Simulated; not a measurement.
**What DFT gives for ScCuO2**

```
Sc O Cu
1.0
     0.00000    1.87661   11.51633
     3.25040    0.00000    0.00000
     0.00000   -1.87662    5.75816
Sc O Cu
2 4 2
Direct
  0.00000 0.50000 0.50000
  0.50000 0.00000 0.50000
  0.10520 0.00000 0.10520
  0.60520 0.50000 0.10520
  0.39480 0.50000 0.89480
  0.89480 0.00000 0.89480
  0.00000 0.00000 0.00000
  0.50000 0.50000 0.00000
```

Single point with r2SCAN, no spin polarisation. Cutoff 500 eV, PAW datasets, 4×6×7 Γ-centred k mesh, fermi-dirac filling (width 0.0328 eV).

(1) Describe some of the short contacts.

(2) How is the charge shared?

(3) Which atom feels the largest force, and which way?

(4) Is the cell too large or too small?

(5) What is the character of the valence top and the conduction bottom?

(6) What is the band gap?

Origin: a database entry at a rescaled volume.

## Answers

(1) O–Cu at 1.82 Å: least valence density 0.87 e/Å³ and ELF 0.24 there. Sc–O at 2.16 Å: least valence density 0.44 e/Å³ and ELF 0.14 there. Both are smooth PAW fields, read partly inside the augmentation spheres.

(2) Bader charges in e: Sc +2.10, Cu +0.59, O -1.35. In the mean Sc gives up most and O takes most.

(3) The largest is on O5 (and as large on other atoms): 0.81 eV/Å, components (0.00, 0.00, -0.81). It makes 180° with the line to a nearest neighbour, Cu8 at 1.82 Å, pointing away from it.

(4) The pressure is -5.4 GPa (compression positive), so with the atoms held at these fractions the cell would first shrink; the forces are large, so a full relaxation may end otherwise.

(5) Within 0.7 eV of the edges, the states project mainly on Cu d (72 %) and O p (14 %) below the gap and on Sc d (64 %) above it.

(6) The gap is 2.33 eV, direct at the points sampled.

Time and hardware: the run behind this (8 atoms in its input) took 3.8 min of wall time on one thread (processor not recorded). The program was a development build.
